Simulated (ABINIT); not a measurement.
# PrSn3 (Pm-3m) in ABINIT: single point with LDA

Aim: the single point of PrSn3 with LDA.

Program: ABINIT 10.8.3 (patched build). These are calculated values, not measurements. Logs are shortened: lines on timing, memory, paths and dates and some standing lists are left out, and cuts for length are marked. The log counts tension as positive stress, the text compression.

## (1) The structure

The structure is cubic, space group Pm-3m (No. 221). Conventional cell: a = 4.716 Å, b = 4.716 Å, c = 4.716 Å, α = 90.00°, β = 90.00°, γ = 90.00°. Pr (site symmetry m-3m) has 12 Sn at 3.33 Å as nearest neighbours. Around Sn (site symmetry 4/mmm) lie 4 Pr at 3.33 Å and 8 Sn at 3.33 Å.

## (2) Single point, LDA, collinear spin, ferromagnetic start

The input, run.abi:

```
pp_dirpath "./"
pseudos "Pr.LDA_PW-JTH.xml, Sn.LDA_PW-JTH.xml"

acell 8.9119484037 8.9119484037 8.9119484037
rprim
     1.0000000000     0.0000000000     0.0000000000
     0.0000000000     1.0000000000     0.0000000000
     0.0000000000     0.0000000000     1.0000000000
ntypat 2
znucl 59 50
natom 4
typat 1 2 2 2
xcart
     0.0000000000     0.0000000000     0.0000000000
     4.4559742019     4.4559742019     0.0000000000
     4.4559742019     0.0000000000     4.4559742019
     0.0000000000     4.4559742019     4.4559742019

ecut 16.0
pawecutdg 32.0

kptopt 1
ngkpt 4 4 4
nshiftk 1
shiftk 0.0 0.0 0.0

ixc 7

nband 37
occopt 3
tsmear 0.05 eV

nsppol 2
spinat
     0.0000000000     0.0000000000     2.0000000000
     0.0000000000     0.0000000000     0.0000000000
     0.0000000000     0.0000000000     0.0000000000
     0.0000000000     0.0000000000     0.0000000000

nstep 100
tolvrs 1.0e-9

iomode 3
prtwf 0
prtden 0
prteig 0
prtebands 0
enunit 1
```

Potentials or basis: JTH PAW LDA v2.0.

On the command line:

```sh
$ mpirun --bind-to none -np 4 abinit run.abi > log 2>&1
```

run.abo:

```text
.Version 10.8.3 of ABINIT
 Symmetries : space group Pm -3 m (#221); Bravais cP (primitive cubic)
================================================================================
 Values of the parameters that define the memory need of the present run
     intxc =       0    ionmov =       0      iscf =      17    lmnmax =      32
     lnmax =       8     mgfft =      36  mpssoang =       4    mqgrid =    3001
     natom =       4  nloc_mem =       2    nspden =       2   nspinor =       1
    nsppol =       2      nsym =      48    n1xccc =       1    ntypat =       2
    occopt =       3   xclevel =       1
       mpw =        2178          nfft =       46656          nkpt =          10
Pmy_natom=         1
 PAW method is used; the additional fine FFT grid is defined by:
   mgfftf=        48    nfftf =    110592
================================================================================
================================================================================

--------------------------------------------------------------------------------
------------- Echo of variables that govern the present computation ------------
--------------------------------------------------------------------------------
 -outvars: echo values of preprocessed input variables --------
            acell      8.9119484037E+00  8.9119484037E+00  8.9119484037E+00 Bohr
              amu      1.40907650E+02  1.18710000E+02
             ecut      1.60000000E+01 Hartree
           enunit           1
              ixc           7
         kptrlatt        4    0    0      0    4    0      0    0    4
          kptrlen      3.56477936E+01
            natom           4
            nband          37
            ngfft          36      36      36
          ngfftdg          48      48      48
             nkpt          10
           nspden           2
           nsppol           2
            nstep         100
             nsym          48
           ntypat           2
           occopt           3
        pawecutdg      3.20000000E+01 Hartree
           prtden           0
        prtebands           0
           prteig           0
            prtwf           0
          spgroup         221
           spinat      0.0000000000E+00  0.0000000000E+00  2.0000000000E+00
                       0.0000000000E+00  0.0000000000E+00  0.0000000000E+00
                       0.0000000000E+00  0.0000000000E+00  0.0000000000E+00
                       0.0000000000E+00  0.0000000000E+00  0.0000000000E+00
           tolvrs      1.00000000E-09
           tsmear      1.83746611E-03 Hartree
            typat      1  2  2  2
           useylm           1
           xangst      0.0000000000E+00  0.0000000000E+00  0.0000000000E+00
                       2.3579999984E+00  2.3579999984E+00  0.0000000000E+00
                       2.3579999984E+00  0.0000000000E+00  2.3579999984E+00
                       0.0000000000E+00  2.3579999984E+00  2.3579999984E+00
            xcart      0.0000000000E+00  0.0000000000E+00  0.0000000000E+00
                       4.4559742019E+00  4.4559742019E+00  0.0000000000E+00
                       4.4559742019E+00  0.0000000000E+00  4.4559742019E+00
                       0.0000000000E+00  4.4559742019E+00  4.4559742019E+00
             xred      0.0000000000E+00  0.0000000000E+00  0.0000000000E+00
                       5.0000000000E-01  5.0000000000E-01  0.0000000000E+00
                       5.0000000000E-01  0.0000000000E+00  5.0000000000E-01
                       0.0000000000E+00  5.0000000000E-01  5.0000000000E-01
            znucl       59.00000   50.00000

================================================================================

 chkinp: Checking input parameters for consistency.

================================================================================
== DATASET  1 ==================================================================

--- !DatasetInfo
iteration_state: {dtset: 1, }
dimensions: {natom: 4, nkpt: 10, mband: 37, nsppol: 2, nspinor: 1, nspden: 2, mpw: 2178, }
cutoff_energies: {ecut:  16.0, pawecutdg:  32.0, }
electrons: {nelect:   5.50000000E+01, charge:   0.00000000E+00, occopt:   3.00000000E+00, tsmear:   1.83746611E-03, }
meta: {optdriver: 0, ionmov: 0, optcell: 0, iscf: 17, paral_kgb: 0, }
...

 Exchange-correlation functional for the present dataset will be:
  LDA: Perdew-Wang 92 LSD fit to Ceperley-Alder data - ixc=7
  J.P.Perdew and Y.Wang, PRB 45, 13244 (1992)

 Real(R)+Recip(G) space primitive vectors, cartesian coordinates (Bohr,Bohr^-1):
 R(1)=  8.9119484  0.0000000  0.0000000  G(1)=  0.1122089  0.0000000  0.0000000
 R(2)=  0.0000000  8.9119484  0.0000000  G(2)=  0.0000000  0.1122089  0.0000000
 R(3)=  0.0000000  0.0000000  8.9119484  G(3)=  0.0000000  0.0000000  0.1122089
 Unit cell volume ucvol=  7.0781211E+02 bohr^3
 Angles (23,13,12)=  9.00000000E+01  9.00000000E+01  9.00000000E+01 degrees

 Coarse grid specifications (used for wave-functions):

 getcut: wavevector=  0.0000  0.0000  0.0000  ngfft=  36  36  36
         ecut(hartree)=     16.000   => boxcut(ratio)=   2.24339

 getcut : COMMENT -
  Note that boxcut > 2.2 ; recall that boxcut=Gcut(box)/Gcut(sphere) = 2
  is sufficient for exact treatment of convolution.
  Such a large boxcut is a waste : you could raise ecut
[... 86 lines left out ...]
- [  0.00000000E+00,   1.75257212E-04,   0.00000000E+00, ]
- [  0.00000000E+00,   0.00000000E+00,   1.75257212E-04, ]
pressure_GPa:  -5.1562E+00
xred      :
- [  0.0000E+00,   0.0000E+00,   0.0000E+00, Pr]
- [  5.0000E-01,   5.0000E-01,   0.0000E+00, Sn]
- [  5.0000E-01,   0.0000E+00,   5.0000E-01, Sn]
- [  0.0000E+00,   5.0000E-01,   5.0000E-01, Sn]
cartesian_forces: # hartree/bohr
- [ -0.00000000E+00,  -0.00000000E+00,  -0.00000000E+00, ]
- [ -0.00000000E+00,  -0.00000000E+00,  -0.00000000E+00, ]
- [ -0.00000000E+00,  -0.00000000E+00,  -0.00000000E+00, ]
- [ -0.00000000E+00,  -0.00000000E+00,  -0.00000000E+00, ]
force_length_stats: {min:   0.00000000E+00, max:   0.00000000E+00, mean:   0.00000000E+00, }
...

 Integrated electronic and magnetization densities in atomic spheres:
 ------------------------------------------------------------------------------------------------------------
 Radius=ratsph(iatom), smearing ratsm=  0.0000. Diff(up-dn)=approximate z local magnetic moment.
    Atom    Radius    up_density   dn_density  Total(up+dn)  Diff(up-dn)
    1 Pr   2.51742     6.118971     4.066675     10.185647     2.052296
    2 Sn   2.51086     5.986805     5.972214     11.959019     0.014591
    3 Sn   2.51086     5.986805     5.972214     11.959019     0.014591
    4 Sn   2.51086     5.986805     5.972214     11.959019     0.014591
 ------------------------------------------------------------------------------------------------------------
  Sum:                24.079385    21.983318     46.062703     2.096067
 Total magnetization (from the atomic spheres):                2.096067
 Total magnetization (exact up - dn):                          2.291590

================================================================================

 ----iterations are completed or convergence reached----

 Mean square residual over all n,k,spin=   24.393E-08; max=  52.767E-06
 reduced coordinates (array xred) for    4 atoms
       0.000000000000      0.000000000000      0.000000000000
       0.500000000000      0.500000000000      0.000000000000
       0.500000000000      0.000000000000      0.500000000000
       0.000000000000      0.500000000000      0.500000000000
 rms dE/dt=  0.0000E+00; max dE/dt=  0.0000E+00; dE/dt below (all hartree)
    1       0.000000000000      0.000000000000      0.000000000000
    2       0.000000000000      0.000000000000      0.000000000000
    3       0.000000000000      0.000000000000      0.000000000000
    4       0.000000000000      0.000000000000      0.000000000000

 cartesian coordinates (angstrom) at end:
    1      0.00000000000000     0.00000000000000     0.00000000000000
    2      2.35799999839101     2.35799999839101     0.00000000000000
    3      2.35799999839101     0.00000000000000     2.35799999839101
    4      0.00000000000000     2.35799999839101     2.35799999839101

 cartesian forces (hartree/bohr) at end:
    1     -0.00000000000000    -0.00000000000000    -0.00000000000000
    2     -0.00000000000000    -0.00000000000000    -0.00000000000000
    3     -0.00000000000000    -0.00000000000000    -0.00000000000000
    4     -0.00000000000000    -0.00000000000000    -0.00000000000000
 frms,max,avg= 0.0000000E+00 0.0000000E+00   0.000E+00  0.000E+00  0.000E+00 h/b

 cartesian forces (eV/Angstrom) at end:
    1     -0.00000000000000    -0.00000000000000    -0.00000000000000
    2     -0.00000000000000    -0.00000000000000    -0.00000000000000
    3     -0.00000000000000    -0.00000000000000    -0.00000000000000
    4     -0.00000000000000    -0.00000000000000    -0.00000000000000
 frms,max,avg= 0.0000000E+00 0.0000000E+00   0.000E+00  0.000E+00  0.000E+00 e/A
 length scales=  8.911948403700  8.911948403700  8.911948403700 bohr
              =  4.715999996782  4.715999996782  4.715999996782 angstroms
 Fermi (or HOMO) energy (eV) =   6.69527   Average Vxc (eV)= -10.84924
 Eigenvalues (   eV  ) for nkpt=  10  k points, SPIN UP:
 kpt#   1, nband= 37, wtk=  0.01563, kpt=  0.0000  0.0000  0.0000 (reduced coord)
 -29.43265  -14.72393  -14.72393  -14.72393  -14.72040  -14.59368  -14.59368  -14.55907
 -14.55907  -14.55818  -14.55818  -14.55818  -14.46209  -14.46209  -14.46209  -14.43893
 -11.46364  -11.46364  -11.46364   -3.93483    1.27610    1.27610    3.95423    3.95423
   3.95423    6.33084    6.33084    6.33084    6.86792    6.95381    6.95381    6.95381
   8.25288    8.25288    8.25288    8.80018    8.80380
 prteigrs : prtvol=0 or 1, do not print more k-points.

 Eigenvalues (   eV  ) for nkpt=  10  k points, SPIN DOWN:
 kpt#   1, nband= 37, wtk=  0.01563, kpt=  0.0000  0.0000  0.0000 (reduced coord)
 -28.49889  -14.72109  -14.72109  -14.72109  -14.71833  -14.58794  -14.58794  -14.55676
 -14.55676  -14.55143  -14.55143  -14.55143  -14.45991  -14.45991  -14.45991  -14.43354
 -10.73876  -10.73876  -10.73876   -3.88775    1.33103    1.33103    4.03235    4.03235
   4.03235    7.35350    7.35350    7.35350    7.93975    8.12881    8.12881    8.12881
   8.55033    8.55033    8.55034    8.99964    9.03063
 prteigrs : prtvol=0 or 1, do not print more k-points.

--- !EnergyTerms
iteration_state     : {dtset: 1, }
comment             : Components of total free energy in Hartree
kinetic             :  4.62924976572840E+01
hartree             :  7.73699942749061E+01
xc                  : -2.70469918083168E+01
Ewald energy        : -1.94625959911824E+02
psp_core            :  1.05882454202897E+01
local_psp           : -2.16771535321492E+02
PAW spherical_terms :  4.64601431495413E+01
internal            : -2.57733606539612E+02
'-kT*entropy'       : -3.63906186323383E-03
total_energy        : -2.57737245601475E+02
total_energy_eV     : -7.01338774003701E+03
...

--- !EnergyTermsDC
iteration_state     : {dtset: 1, }
comment             : '"Double-counting" decomposition of free energy'
band_energy         : -1.88038570241146E+01
Ewald energy        : -1.94625959911824E+02
psp_core            :  1.05882454202897E+01
xc_dc               : -8.25638902379657E+01
PAW spherical_terms :  2.76718546817413E+01
internal            : -2.57733607071874E+02
'-kT*entropy'       : -3.63906186323383E-03
total_energy_dc     : -2.57737246133737E+02
total_energy_dc_eV  : -7.01338775452059E+03
...

--- !EnergyTermsWithPAWCore
iteration_state     : {dtset: 1, }
comment             : 'Components of total free energy, including PAW core contributions'
Total energy        : -2.77469911751511E+04
Total energy DC     : -2.77469911756833E+04
Total energy (eV)   : -7.55034094030862E+05
Total energy DC (eV): -7.55034094045346E+05
...

 Cartesian components of stress tensor (hartree/bohr^3)
  sigma(1 1)=  1.75257212E-04  sigma(3 2)=  0.00000000E+00
  sigma(2 2)=  1.75257212E-04  sigma(3 1)=  0.00000000E+00
  sigma(3 3)=  1.75257212E-04  sigma(2 1)=  0.00000000E+00

-Cartesian components of stress tensor (GPa)         [Pressure= -5.1562E+00 GPa]
- sigma(1 1)=  5.15624521E+00  sigma(3 2)=  0.00000000E+00
- sigma(2 2)=  5.15624521E+00  sigma(3 1)=  0.00000000E+00
- sigma(3 3)=  5.15624521E+00  sigma(2 1)=  0.00000000E+00

== END DATASET(S) ==============================================================
================================================================================

 -outvars: echo values of variables after computation  --------
            acell      8.9119484037E+00  8.9119484037E+00  8.9119484037E+00 Bohr
           etotal     -2.5773724613E+02
            fcart     -0.0000000000E+00 -0.0000000000E+00 -0.0000000000E+00
                      -0.0000000000E+00 -0.0000000000E+00 -0.0000000000E+00
                      -0.0000000000E+00 -0.0000000000E+00 -0.0000000000E+00
                      -0.0000000000E+00 -0.0000000000E+00 -0.0000000000E+00
           strten      1.7525721245E-04  1.7525721245E-04  1.7525721245E-04
                       0.0000000000E+00  0.0000000000E+00  0.0000000000E+00
           xangst      0.0000000000E+00  0.0000000000E+00  0.0000000000E+00
                       2.3579999984E+00  2.3579999984E+00  0.0000000000E+00
                       2.3579999984E+00  0.0000000000E+00  2.3579999984E+00
                       0.0000000000E+00  2.3579999984E+00  2.3579999984E+00
             xred      0.0000000000E+00  0.0000000000E+00  0.0000000000E+00
                       5.0000000000E-01  5.0000000000E-01  0.0000000000E+00
                       5.0000000000E-01  0.0000000000E+00  5.0000000000E-01
                       0.0000000000E+00  5.0000000000E-01  5.0000000000E-01
 Calculation completed.
```

Wall time 23 s (4 MPI ranks of Intel Xeon 6975P-C (Granite Rapids), shared host); peak memory 0.48 GiB.

What came out:

```
Free energy                                           : -7013.3878 eV
Band gap on the k mesh                                : none (metal or under the smearing width)
Net moment                                            : 2.29 μB per cell
Site moments                                          : Pr +2.05; Sn +0.01 μB
Valence electrons inside the program's atomic spheres : Pr 10.19; Sn 11.96
```

Caveat: the cutoff is too short for stress, so the log's stress isn't used; the magnetic or orbital state may not be the lowest; spin-orbit coupling is left out, which moves the levels of the heavy elements; without U or exact exchange the f levels are misplaced, which can close gaps and shift moments and volumes. The state reached can hang on the start; a lower one may exist.
